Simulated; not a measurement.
**Energy ranking of Ti2Ag structures**

Level of theory: DFT PBE, scalar-relativistic, plane waves, PAW. All cells share a 420 eV cutoff and Γ-centred k meshes spaced at most about 0.3 Å⁻¹ (about 0.25 or finer for metals, 2π included). Spin is collinear in cells that carry moments; the others ran without spin or lost their moments.

Energies over the elements count from the elements' standard structures at the same level, with no fitted energy shifts.

Temperature and zero-point effects are left out. Larger cells and other orderings weren't all tried, so the list isn't exhaustive. The k mesh leaves some 4 meV/atom of noise in the energy of each metallic cell. The magnetic state reached may not be the lowest.

Invented guesses and database cells were relaxed alike, and ends that match in structure, energy and magnetic state were merged. ΔE counts from the first row. Coordination counts all near atoms (those within 1.25 times the shortest distance at each site; a plus sign parts nearer from farther groups). The ends were matched against large subsets of the Crystallography Open Database and the Materials Project, so a missing match doesn't prove that a structure is unreported.

```tsv
#	reached from	type and space group	atoms	Å³/atom	coordination	ΔE (meV/atom)	gap on mesh (eV)	moments	in databases
1	a Materials Project cell	I4/mmm (No. 139)	3	17.4	Ti 12, Ag 12	0	0.00	none	Materials Project
2	WS2 type (P6_3/mmc)	P6_3/mmc (No. 194)	6	17.5	Ti 12, Ag 12	124	0.00	none	no match
3	HgI2 type (P4_2/nmc)	P4_2/nmc (No. 137)	6	18.4	Ti 10, Ag 8	210	0.00	none	no match
4	NdGa2 type (P6/mmm)	P6/mmm (No. 191)	3	17.5	Ti 11, Ag 14	305	0.00	parallel, 1.1 μB	no match
5	MnSn2 type (I4/mcm)	I4/mcm (No. 140)	6	18.0	Ti 5+6, Ag 10	308	0.00	none	no match
6	Ga2Cu type (P4/mmm)	P4/mmm (No. 123)	3	18.3	Ti 9, Ag 12	425	0.00	parallel, 0.9 μB	no match
7	random cell	P6/mmm (No. 191)	3	18.4	Ti 8, Ag 8	524	0.00	none	no match
```

The lowest: Space group I4/mmm (No. 139), tetragonal, a = 2.941 Å, c = 12.050 Å. Ti has 8 Ti at 2.80–2.94 Å and 4 Ag at 2.94 Å; Ag has 8 Ti at 2.94 Å and 4 Ag at 2.94 Å. Its energy over the elements is −0.07 eV/atom. Whether it is stable depends on the other phases of the system, which aren't compared here. Materials Project cells can be hypothetical, and an observed structure of this formula, if there is one, may be missing.

```cif
data_structure
_symmetry_space_group_name_H-M 'I4/mmm'
_symmetry_Int_Tables_number 139
_cell_length_a 2.9413
_cell_length_b 2.9413
_cell_length_c 12.0501
_cell_angle_alpha 90.000
_cell_angle_beta 90.000
_cell_angle_gamma 90.000
_cell_volume 104.25
loop_
_atom_site_label
_atom_site_type_symbol
_atom_site_symmetry_multiplicity
_atom_site_Wyckoff_symbol
_atom_site_fract_x
_atom_site_fract_y
_atom_site_fract_z
_atom_site_occupancy
Ti1 Ti 4 e 0.00000 0.00000 0.32759 1
Ag1 Ag 2 a 0.00000 0.00000 0.00000 1
```

The second: Space group P6_3/mmc (No. 194), hexagonal, a = 2.925 Å, c = 14.151 Å. Around Ti lie 9 Ti at 2.77–2.92 Å and 3 Ag at 2.97 Å; around Ag lie 6 Ag at 2.92 Å and 6 Ti at 2.97 Å. Counting all near atoms, the first and the second both have Ti 12, Ag 12. Cells relaxed within their symmetry can be saddle points. Some types were kept out of the candidates beforehand, so the set may lack a known form.
